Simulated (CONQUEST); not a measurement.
# Rb under changes of volume

One of the cells (96.448 Å³/atom); the others are scaled copies at fixed shape and fractional positions:

```
CELL_PARAMETERS angstrom
5.14757 0.00000 0.00000
0.00000 5.14757 0.00000
0.00000 0.00000 7.27977
ATOMIC_POSITIONS crystal
Rb 0.00000 0.00000 0.00000
Rb 0.50000 0.50000 0.50000
```

This isn't the form of Rb at room conditions, which is bcc.

* Program: CONQUEST 1.3
* Functional: PBE
* Potentials or basis: PseudoDojo NC PBE, DZP, grid of 48 × 48 × 72 points
* k mesh: 5 × 5 × 4
* Occupations: fermi-dirac, width 0.05 eV
* Spin: no spin polarisation

| volume (Å³/atom) | energy over the lowest point (meV/atom) | pressure (GPa) |
| --- | --- | --- |
| 90.661 | ? | ? |
| 92.590 | 0.00 | 0.0 |
| 94.519 | 0.18 | 0.0 |
| 96.448 | 1.11 | -0.1 |
| 98.377 | 2.60 | -0.1 |
| 100.306 | 4.64 | -0.2 |
| 102.235 | 7.16 | -0.2 |

What does the run at 90.661 Å³/atom give?

Energy over the lowest point 0.47 meV/atom; pressure 0.1 GPa.

Worked out: A Birch-Murnaghan fit of order 3 (a polynomial in V^(-2/3)) to the other rows has its minimum at 93.04 Å³/atom with B0 = V·E''(V) = 3.1 GPa and B' = 5.4. It gives 0.60 meV/atom at 90.661 Å³/atom, against the run's 0.47, and -dE/dV = 0.1 GPa, against 0.1.

Energies are extrapolated to zero smearing.

Caveats: the basis of atomic orbitals isn't converged, which shifts pressures, moduli and gaps; the run breaks the cell's symmetry a little (some runs).

Run times: 7 timed runs behind this (PBE equation of state) needed 81 to 96 s of wall time each (median 88 s), on one thread of AMD EPYC 7571. Launch command: `Conquest`. The hosts were shared with other jobs.
